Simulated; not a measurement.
Al:

```xyz
1
Lattice="-1.5912 1.5912 1.5912 1.5912 -1.5912 1.5912 1.5912 1.5912 -1.5912" Properties=species:S:1:pos:R:3 pbc="T T T"
Al    0.0000    0.0000    0.0000
```

This isn't the form of Al at room conditions, which is fcc.

Base run:

- Program: an electronic-structure code
- Functional: r2SCAN
- Potentials or basis: all-electron LAPW, scalar-relativistic
- Cutoff: 147 eV (chosen from the basis error)
- Basis error allowed: 0.001 eV/atom
- k mesh: 12 × 12 × 12
- Occupations: fermi-dirac, width 0.05 eV
- Spin: no spin polarisation

Its results: pressure 0.6 GPa.

The run is repeated on the same cell with these changes: functional from r2SCAN to PBEsol. What comes out?

Pressure 2.3 GPa.

Cost: of two timed runs behind this, the shorter needed 1.9 s of wall time and the longer 2.6 s, on one thread of AMD EPYC 7R43 (Zen 3) or Intel Xeon 6975P-C (Granite Rapids). Shared hosts; development build.
